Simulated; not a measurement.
A (001) slab of Ti$_{2}$C (R-3m (No. 166)), 9 planes, outer planes Ti (top) and Ti (bottom), with 9 atoms (Ti6C3) in a surface cell of A = 8.234 Å², as cut from the bulk:

```xyz
9
Lattice="3.0835 0.0000 0.0000 -1.5418 2.6704 0.0000 0.0000 0.0000 26.9324" Properties=species:S:1:pos:R:3 pbc="T T T"
Ti    0.0000    1.7803    7.5000
C     0.0000    0.0000    8.6389
Ti    1.5418    0.8901    9.7778
Ti    0.0000    0.0000   12.3273
C     1.5418    0.8901   13.4662
Ti    0.0000    1.7803   14.6051
Ti    1.5418    0.8901   17.1547
C     0.0000    1.7803   18.2935
Ti    0.0000    0.0000   19.4324
```

The calculation used an electronic-structure code, DFT PBE, scalar-relativistic, plane waves, PAW. Settings: cutoff 420 eV, Γ-centred mesh 12×12×1 on the computed 9-atom cell, Gaussian smearing of 0.10 eV; no spin polarisation. The cell repeats along c with a dipole correction in the vacuum.

Against the same 9 atoms in the bulk, the slab as cut lies 1.880 eV higher and the relaxed slab 1.858 eV higher.

Problem. Work out the surface energy before and after relaxation.

Solution. The slab has two faces, so γ = (E_slab − N·E_bulk)/(2A), the mean of both. As cut: 1.880/(2 × 8.234) = 0.1142 eV/Å², and 1 eV/Å² = 16.02 J/m², so γ = 1.83 J/m². Relaxed: 1.858/(2 × 8.234) = 0.1128 eV/Å² = 1.81 J/m². Relaxation recovers 1.2 % of the cost of cutting.

Problem. What is the ideal work of this cut, per area?

Solution. Griffith's ideal work is 2γ: 3.66 J/m² if the new faces stay rigid, 3.61 J/m² if they relax. Other cuts parallel to this plane can cost less. One thickness was run, 9 planes, so γ can still shift with it.

Wall time of the runs, where recorded: PBE single point (2 runs, 3 to 9 atoms), 6.8 to 15 s each; PBE cell relaxation (3 atoms), 68 s; PBE relaxation (9 atoms), 69 s. They ran on one thread of Intel Xeon 6975P-C (Granite Rapids). Launch command: `dft run input.yaml --threads 1 --pin off --max-ram 2560MiB --backend cpu --events-out ev --progress --plain --runs-dir out`. The times give a sense of scale, and aren't a controlled comparison. The hosts were shared with other jobs. The program was a development build.
